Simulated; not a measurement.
# RhTe: enthalpy against pressure

RhTe, P6_3/mmc, a = 4.007 Å, c = 5.604 Å. The structure is a COD entry; whether it is the stable form wasn't checked. The program: PBEsol, PAW, 420 eV, Γ-centred 12×12×8 mesh on 4 atoms, Gaussian smearing 0.10 eV; no spin polarisation. Cell and atoms are relaxed at each pressure, and no other structure is tried, so the rows at high pressure may lie past a change of phase. y is the enthalpy over the state at zero pressure; there V0 = 19.479 Å³/atom. The pressures are the targets, met within 0.03 GPa.

| P (GPa) | y (eV/atom) |
| --- | --- |
| -2.0 | -0.2449 |
| 0.0 | 0.0000 |
| 2.0 | 0.2415 |
| 5.0 | ? |
| 10.0 | 1.1786 |
| 20.0 | 2.2970 |
| 40.0 | 4.4043 |

Question: Fit y = c1 P + c2 P² + c3 P³ to the other rows, say what c1 and c2 mean, and predict the missing value.

Answer: Least squares on the rows shown. y = 0.12142 P − 0.00037490 P² + 2.3031×10⁻⁶ P³. Since dH/dP = V, c1 is V0: 0.12142 eV/GPa × 160.2 = 19.451 Å³ against 19.479; c2 = −V0/(2B0) gives B0 = 162 GPa, where a Birch–Murnaghan fit to the volumes of the same runs (not shown) gives 145 GPa: a cubic over this range folds the higher terms into c2. At P = 5.0 the fit asked for gives 0.5980 eV/atom. The run gave 0.5980 eV/atom, the same to the digits shown.

Time and hardware: 7 of the runs behind this (inputs of 4 atoms) took 44 to 80 s of wall time each (median 47 s), on one thread of Arm Neoverse V1 or Intel Xeon Platinum 8259CL (Skylake/Cascade Lake). Among them: PBEsol cell relaxation, 80 s. The hosts were shared with other jobs. The program was a development build.
